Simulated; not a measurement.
## Step by step: RbScS2, 15 steps of 3.0 fs from 300 K

Theory: DFT, PBE, all-electron LAPW, scalar-relativistic.

Command: `dft run input.yaml --threads 2 --pin off --max-ram 6144MiB --backend cpu --events-out ev --progress --plain --runs-dir out` The run took 8.5 min on 2 threads of Intel(R) Xeon(R) Platinum 8488C (Sapphire Rapids), on a shared host, peak memory 0.83 GiB.

```yaml
crystal:
  lattice:
    - [1.91495, 1.105596898, 7.552]
    - [-1.91495, 1.105596898, 7.552]
    - [0.0, -2.211193796, 7.552]
  atoms:
    - { symbol: Rb, position: [0.0, 0.0, 0.0] }
    - { symbol: Sc, position: [0.5, 0.5, 0.5] }
    - { symbol: S, position: [0.22811, 0.22811, 0.22811] }
    - { symbol: S, position: [0.77189, 0.77189, 0.77189] }
kpoints:
  mp_grid: { grid: [6, 6, 6] }
scf:
  occupations: { method: fermi_dirac, width: 0.08 }
hamiltonian:
  xc: pbe
  pseudopotentials: { kind: all_electron, lapw: { basis_error: 0.001 } }
output:
  forces: true
  stress: true
md:
  timestep: 3.0
  n_steps: 15
  ensemble: nve
  temperature: 300
  initial_velocities: maxwell_boltzmann
  seed: 866875
```

The cell comes from COD entry 2020008, which wasn't checked; take it as a given geometry.

Each frame lists Cartesian positions (Å) and forces (eV/Å). Free energies count from the first step, -123650.4157 eV.

Step 0 (t = 0.0 fs): E = 0.0 meV, T = 300 K, conserved energy 0.0 meV

```
Rb    0.0000    0.0000    0.0000     0.000   0.000   0.000
Sc    0.0000    0.0000   11.3280     0.000   0.000   0.000
S     0.0000    0.0000    5.1681     0.000   0.000   0.023
S     0.0000    0.0000   17.4879     0.000   0.000  -0.023
```

Step 1 (t = 3.0 fs): E = +1.2 meV, T = 297 K, conserved energy 0.0 meV

```
Rb    0.0060   -0.0001   -0.0074    -0.011   0.005   0.054
Sc   -0.0092   -0.0055   11.3383     0.030   0.037  -0.111
S    -0.0047    0.0051    5.1689     0.007  -0.028   0.070
S     0.0015    0.0027   17.4924    -0.026  -0.014  -0.012
```

Step 2 (t = 6.0 fs): E = +4.6 meV, T = 288 K, conserved energy 0.0 meV

```
Rb    0.0121   -0.0001   -0.0147    -0.022   0.010   0.107
Sc   -0.0184   -0.0109   11.3483     0.060   0.076  -0.219
S    -0.0094    0.0101    5.1700     0.014  -0.059   0.115
S     0.0030    0.0054   17.4968    -0.051  -0.027  -0.002
```

Step 3 (t = 9.0 fs): E = +9.9 meV, T = 275 K, conserved energy 0.0 meV

```
Rb    0.0181   -0.0001   -0.0219    -0.034   0.015   0.159
Sc   -0.0275   -0.0161   11.3580     0.089   0.115  -0.320
S    -0.0140    0.0150    5.1713     0.021  -0.092   0.156
S     0.0043    0.0079   17.5012    -0.076  -0.039   0.005
```

Step 4 (t = 12.0 fs): E = +16.8 meV, T = 257 K, conserved energy +0.1 meV

```
Rb    0.0240   -0.0002   -0.0290    -0.046   0.021   0.209
Sc   -0.0364   -0.0211   11.3670     0.117   0.154  -0.412
S    -0.0186    0.0197    5.1731     0.029  -0.125   0.192
S     0.0055    0.0104   17.5056    -0.099  -0.050   0.011
```

Step 5 (t = 15.0 fs): E = +24.8 meV, T = 236 K, conserved energy +0.1 meV

```
Rb    0.0300   -0.0002   -0.0358    -0.059   0.026   0.257
Sc   -0.0450   -0.0259   11.3752     0.144   0.193  -0.491
S    -0.0231    0.0239    5.1754     0.037  -0.158   0.221
S     0.0063    0.0128   17.5100    -0.122  -0.060   0.013
```

Step 6 (t = 18.0 fs): E = +33.5 meV, T = 214 K, conserved energy +0.1 meV

```
Rb    0.0358   -0.0001   -0.0424    -0.072   0.030   0.303
Sc   -0.0534   -0.0302   11.3825     0.170   0.230  -0.555
S    -0.0274    0.0278    5.1783     0.046  -0.190   0.240
S     0.0068    0.0150   17.5145    -0.144  -0.070   0.012
```

Step 7 (t = 21.0 fs): E = +42.2 meV, T = 192 K, conserved energy +0.2 meV

```
Rb    0.0416   -0.0001   -0.0487    -0.086   0.035   0.346
Sc   -0.0614   -0.0341   11.3887     0.195   0.263  -0.603
S    -0.0317    0.0311    5.1818     0.055  -0.218   0.250
S     0.0070    0.0169   17.5190    -0.164  -0.080   0.007
```

Step 8 (t = 24.0 fs): E = +50.4 meV, T = 171 K, conserved energy +0.2 meV

```
Rb    0.0473    0.0000   -0.0546    -0.100   0.039   0.386
Sc   -0.0691   -0.0376   11.3937     0.218   0.292  -0.633
S    -0.0358    0.0339    5.1860     0.065  -0.242   0.248
S     0.0067    0.0187   17.5235    -0.182  -0.089   0.000
```

Step 9 (t = 27.0 fs): E = +57.9 meV, T = 151 K, conserved energy +0.2 meV

```
Rb    0.0529    0.0001   -0.0602    -0.114   0.043   0.422
Sc   -0.0764   -0.0404   11.3975     0.239   0.315  -0.645
S    -0.0398    0.0360    5.1909     0.075  -0.261   0.234
S     0.0059    0.0203   17.5280    -0.199  -0.097  -0.011
```

Step 10 (t = 30.0 fs): E = +64.2 meV, T = 135 K, conserved energy +0.2 meV

```
Rb    0.0584    0.0003   -0.0653    -0.129   0.046   0.455
Sc   -0.0832   -0.0426   11.4001     0.258   0.332  -0.638
S    -0.0435    0.0374    5.1964     0.085  -0.273   0.208
S     0.0045    0.0215   17.5325    -0.214  -0.106  -0.025
```

Step 11 (t = 33.0 fs): E = +69.3 meV, T = 122 K, conserved energy +0.2 meV

```
Rb    0.0637    0.0005   -0.0699    -0.144   0.049   0.484
Sc   -0.0895   -0.0442   11.4014     0.276   0.343  -0.613
S    -0.0471    0.0381    5.2025     0.095  -0.278   0.170
S     0.0026    0.0225   17.5369    -0.227  -0.114  -0.042
```

Step 12 (t = 36.0 fs): E = +73.3 meV, T = 112 K, conserved energy +0.2 meV

```
Rb    0.0689    0.0008   -0.0741    -0.159   0.051   0.510
Sc   -0.0952   -0.0452   11.4016     0.291   0.346  -0.572
S    -0.0503    0.0380    5.2091     0.105  -0.276   0.122
S     0.0000    0.0232   17.5412    -0.237  -0.121  -0.060
```

Step 13 (t = 39.0 fs): E = +76.1 meV, T = 104 K, conserved energy +0.2 meV

```
Rb    0.0740    0.0011   -0.0777    -0.174   0.053   0.532
Sc   -0.1004   -0.0454   11.4006     0.303   0.343  -0.516
S    -0.0533    0.0371    5.2159     0.115  -0.268   0.064
S    -0.0031    0.0235   17.5453    -0.244  -0.128  -0.080
```

Step 14 (t = 42.0 fs): E = +78.1 meV, T = 99 K, conserved energy +0.2 meV

```
Rb    0.0789    0.0015   -0.0808    -0.188   0.053   0.549
Sc   -0.1050   -0.0450   11.3987     0.312   0.333  -0.448
S    -0.0560    0.0355    5.2230     0.124  -0.254  -0.001
S    -0.0070    0.0235   17.5493    -0.247  -0.133  -0.101
```

Step 15 (t = 45.0 fs): E = +79.4 meV, T = 96 K, conserved energy +0.2 meV

```
Rb    0.0835    0.0019   -0.0833    -0.203   0.053   0.563
Sc   -0.1091   -0.0440   11.3959     0.318   0.319  -0.371
S    -0.0583    0.0333    5.2300     0.131  -0.235  -0.071
S    -0.0115    0.0232   17.5529    -0.246  -0.137  -0.122
```

(1) What is the mean temperature over the last 8 frames?

Results:

(1) 124 K; so short a run of so small a cell isn't equilibrated.
